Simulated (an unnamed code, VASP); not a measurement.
One calculation of TiH, two programs

Contents of INCAR:

```
  ALGO = Normal
  EDIFF = 1E-6
  ENCUT = 520
  ISIF = 2
  ISMEAR = -1
  LASPH = T
  LCHARG = F
  LREAL = F
  LWAVE = F
  NBANDS = 21
  NELM = 80
  PREC = Accurate
  SIGMA = 0.05
```

Contents of KPOINTS:

```
k-points
0
Gamma
  8 8 5
```

File POSCAR:

```
TiH
1.0
    2.9474928546      0.0000000000      0.0000000000
    0.0000000000      2.9474928546      0.0000000000
    0.0000000000      0.0000000000      4.5681404800
Ti H
2 2
Direct
    0.4875000000      0.0000000000      0.4937500000
    0.0000000000      0.5000000000      0.0000000000
    0.0125000000      0.0000000000      0.2562500000
    0.0000000000      0.0000000000      0.7500000000
```

Input for the unnamed code:

```yaml
crystal:
  lattice:
    - [2.9474928546, 0.0, 0.0]
    - [0.0, 2.9474928546, 0.0]
    - [0.0, 0.0, 4.56814048]
  atoms:
    - { symbol: Ti, position: [0.4875, 0.0, 0.49375] }
    - { symbol: Ti, position: [0.0, 0.5, 0.0] }
    - { symbol: H, position: [0.0125, 0.0, 0.25625] }
    - { symbol: H, position: [0.0, 0.0, 0.75] }
kpoints:
  mp_grid: { grid: [8, 8, 5] }
scf:
  occupations: { method: fermi_dirac, width: 0.05 }
hamiltonian:
  xc: lda
  pseudopotentials: { kind: all_electron, lapw: { basis_error: 0.001 } }
output:
  forces: true
  stress: true
  eigenvalues: true
  populations: true
```

Change from the starting cell: shortest bond scaled by 0.95, LAPW.

Alike in both runs: task single point; functional LDA; k mesh 8 × 8 × 5; occupations fermi-dirac, width 0.05 eV; no spin polarisation.

```csv
,VASP,unnamed code
version,VASP 6.6.1,unnamed code
potentials or method,"VASP PAW LDA potentials, release 64 (Ti_sv, H)","all-electron LAPW, scalar-relativistic"
plane-wave cutoff (eV),520,see its input
```

The unnamed code gave:

| Property | Result |
| --- | --- |
| pressure (GPa) | -6.4 |
| largest component of the traceless stress (GPa) | 1.28 |
| rms of the force components (eV/Å) | 0.287 |

Question: What did VASP give for the same quantities?

Answer: Pressure (GPa): -6.4; largest component of the traceless stress (GPa): 1.29; rms of the force components (eV/Å): 0.288.

Atom by atom the forces differ by 0.001 eV/Å (rms over components). The unnamed code ran all-electron here, so the differences hold the error of VASP's frozen core and of both bases.

How long it took:

|  | unnamed code | VASP |
| --- | --- | --- |
| wall time | 18 s | not given |
| run on | 1 thread | 1 core |
| processor | AMD EPYC 9R45 (Zen 5) | Intel Xeon 6975P-C (Granite Rapids) |
| launch command | `dft run input.yaml --threads 1 --pin off --max-ram 3072MiB --backend cpu --events-out ev --progress --plain --runs-dir out` | `mpirun -np 1 vasp_std > vasp.out` |

Each time is that of a single run on a shared host, so it is rough. A run may also have computed things that aren't shown. The unnamed code was a development build.
